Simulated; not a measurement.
Runs of the program on Li2S. It takes space group Fm-3m (No. 225, cubic). The conventional cell has a = 5.689 Å, b = 5.689 Å, c = 5.689 Å, α = 90.00°, β = 90.00°, γ = 90.00°. S (site symmetry m-3m) is surrounded by 8 Li at 2.46 Å. Around Li (site symmetry -43m) lie 4 S at 2.46 Å.

| task | level | potentials or basis | k mesh | cutoff (eV) | smearing | points for each segment of the path | gap on the mesh (eV) | pressure (GPa) |
| --- | --- | --- | --- | --- | --- | --- | --- | --- |
| Born charges and dielectric tensor | PBEsol | built-in PAW | 8 × 8 × 8 | 420 | fixed | - | 3.22 | - |
| band structure | PBE | built-in PAW | 8 × 8 × 8 | 420 | fermi-dirac 0.05 eV | 14 | 3.39 | 0.4 |
| band structure | PBE | built-in PAW earlier set | 8 × 8 × 8 | 780 | fermi-dirac 0.05 eV | 14 | 3.39 | 0.4 |
| band structure | PBE | JTH PAW | 8 × 8 × 8 | 1170 | fermi-dirac 0.05 eV | 14 | (a) | (c) |
| single point | PBEsol | built-in PAW | 8 × 8 × 8 | 420 | gaussian 0.02 eV | - | 3.22 | -0.7 |
| projected density of states | RPBE | built-in PAW | 5 × 5 × 5 | 420 | fermi-dirac 0.05 eV | - | 3.83 | (b) |
| projected density of states | BLYP | built-in PAW | 5 × 5 × 5 | 420 | fermi-dirac 0.05 eV | - | 3.91 | 1.6 |
| projected density of states | PBE | built-in PAW | 5 × 5 × 5 | 420 | fermi-dirac 0.05 eV | - | 3.67 | 0.4 |
| single point | PBEsol | built-in PAW | 8 × 8 × 8 | 420 | gaussian 0.05 eV | - | 3.22 | -0.7 |
| band structure | PBE | PseudoDojo standard (PBE files) | 8 × 8 × 8 | 1007 | fermi-dirac 0.05 eV | 14 | 3.39 | 0.4 |
| band structure | PBE | PseudoDojo stringent (PBE files) | 8 × 8 × 8 | 1306 | fermi-dirac 0.05 eV | 14 | 3.39 | 0.3 |

Alike in all rows: no spin polarisation; cell as given.

Task: Estimate the missing entries.

Result: (a) 3.38; (b) 2.1; (c) 0.5.

Caveats: the PAW data sets come from PBE, with cores solved anew for the run's functional, which leaves a small shift of forces and pressure (some runs); odd divisions of the mesh miss points on the zone boundary, where band edges often lie, so the gap on the mesh can be too wide (some runs); the density of states is complete only up to the lowest level of the last band computed (some runs).

A k mesh can miss the band edges.

Time and hardware: 11 timed runs behind this (inputs of 3 atoms) took 0.51 to 8.9 s of wall time each (median 2.1 s), on 2 threads of Arm Neoverse V1 or Intel Xeon Platinum 8488C (Sapphire Rapids). For example: PBEsol single point (2 runs), 0.51 to 0.6 s each; PBE band structure (5 runs), 2.1 to 6.7 s each. Launch command: `dft run input.yaml --threads 2 --pin off --max-ram 5632MiB --backend cpu --events-out ev --progress --plain --runs-dir out`. Each time covers all that its run computed. The hosts were shared with other jobs. The program was a development build.
